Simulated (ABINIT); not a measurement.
A calculation with ABINIT 10.8.3 (patched build) of Cu2WS4 (native input, structure from a POSCAR):

run.abi

```
# Pseudopotentials
pp_dirpath "./"
pseudos "W.GGA_PBE-JTH.xml, Cu.GGA_PBE-JTH.xml, S.GGA_PBE-JTH.xml"

# Structure
structure "poscar:POSCAR"
natom 7

# Plane-wave basis
ecut 26.0
pawecutdg 48.0

# k points
kptopt 1
ngkpt 5 5 5
nshiftk 1
shiftk 0.0 0.0 0.0

# Exchange and correlation
ixc 11

# Bands and occupations
nband 46
occopt 3
tsmear 0.05 eV

# SCF cycle
nstep 100
tolvrs 1.0e-9

# Output
iomode 3
prtwf 0
prteig 0
prtebands 0
prtden 1
prtvha 1
prtvclmb 1
prtpot 1
```

POSCAR

```
Cu2WS4
1.0
    5.4140086600      0.0000000000      0.0000000000
    0.0000000000      5.4140086600      0.0000000000
    0.0000000000      0.0000000000      5.4839285900
W Cu S
1 2 4
Direct
    0.0000000000      0.0000000000      0.0000000000  W
    0.5000000000      0.0000000000      0.0000000000  Cu
    0.0000000000      0.5000000000      0.0000000000  Cu
    0.7618470600      0.2381529400      0.2351903800  S
    0.2381529400      0.2381529400      0.7648096200  S
    0.7618470600      0.7618470600      0.7648096200  S
    0.2381529400      0.7618470600      0.2351903800  S
```

Potentials or basis: JTH PAW PBE v2.0.

Command:

```bash
$ abinit run.abi > log 2>&1
```

The cell comes from a database or a generator and needn't be the stable form of this composition.

Problem. Write the same calculation in another form: ASE script, structure from a P1 CIF.

Solution. As run:

run.py

```python
import json, os
import numpy as np
from ase.units import GPa
from ase.calculators.abinit import Abinit, AbinitProfile
from ase.io import read

atoms = read('Cu2WS4.cif')

profile = AbinitProfile(command='abinit', pp_paths=[os.path.abspath('pseudos')])
params = dict(
    pps='pawxml', xc='PBE',
    ecut=707.496,
    pawecutdg=1306.1465,
    kptopt=1,
    ngkpt=[5, 5, 5],
    nshiftk=1,
    shiftk=[0.0, 0.0, 0.0],
    ixc=11,
    nband=46,
    occopt=3,
    tsmear=0.05,
    nstep=100,
    tolvrs=1e-09,
    prtwf=0,
    prtden=0,
)

atoms.calc = Abinit(profile=profile, directory='run', **params)
energy = atoms.get_potential_energy()
forces = atoms.get_forces()
stress = atoms.get_stress()
print(f'energy {energy:.6f} eV')
print('forces (eV/A)')
print(np.round(forces, 5))
print('stress (GPa, Voigt, tension positive)', np.round(stress / GPa, 4))
json.dump(dict(energy=energy, forces=forces.tolist(), stress=stress.tolist(), cell=atoms.cell.tolist(), frac=atoms.get_scaled_positions(wrap=False).tolist()), open('results.json', 'w'))
```

Cu2WS4.cif

```cif
data_Cu2WS4
_cell_length_a 5.41400866
_cell_length_b 5.41400866
_cell_length_c 5.48392859
_cell_angle_alpha 90.00000000
_cell_angle_beta 90.00000000
_cell_angle_gamma 90.00000000
_space_group_name_H-M_alt 'P1'
_space_group_name_Hall 'P 1'
_space_group_IT_number 1
loop_
_space_group_symop_operation_xyz
'x,y,z'
loop_
_atom_site_label
_atom_site_type_symbol
_atom_site_symmetry_multiplicity
_atom_site_Wyckoff_symbol
_atom_site_fract_x
_atom_site_fract_y
_atom_site_fract_z
_atom_site_occupancy
W1 W 1 a 0.0000000000 0.0000000000 0.0000000000 1
Cu1 Cu 1 a 0.5000000000 0.0000000000 0.0000000000 1
Cu2 Cu 1 a 0.0000000000 0.5000000000 0.0000000000 1
S1 S 1 a 0.7618470600 0.2381529400 0.2351903800 1
S2 S 1 a 0.2381529400 0.2381529400 0.7648096200 1
S3 S 1 a 0.7618470600 0.7618470600 0.7648096200 1
S4 S 1 a 0.2381529400 0.7618470600 0.2351903800 1
```

Potentials or basis: JTH PAW PBE v2.0.

Launch:

```bash
$ python run.py
```

Both were run:

|  | native input, structure from a POSCAR | ASE script, structure from a P1 CIF |
| --- | --- | --- |
| Pressure | 2.1 GPa | 2.1 GPa |
| Largest force | 0.321 eV/Å | 0.321 eV/Å |
| Band gap on the k mesh | 1.59 eV, indirect (least direct gap 1.80 eV) | 1.59 eV, indirect (least direct gap 1.80 eV) |

Keys that steer only the numerical path or the files written may differ.

Caveat: spin-orbit coupling is left out, which moves the levels of the heavy elements; an odd mesh through Γ misses points on the zone boundary, where band edges often lie; this functional lacks dispersion, which binds the layers, so the pressure and a relaxed spacing across them are unreliable; the atomic spheres overlap.

Of two timed runs behind this (PBE single point; inputs of 7 atoms), the shorter took 5.3 min of wall time and the longer 5.4 min, on one thread of Intel Xeon Platinum 8559C (Emerald Rapids). The hosts were shared, so the times are rough.
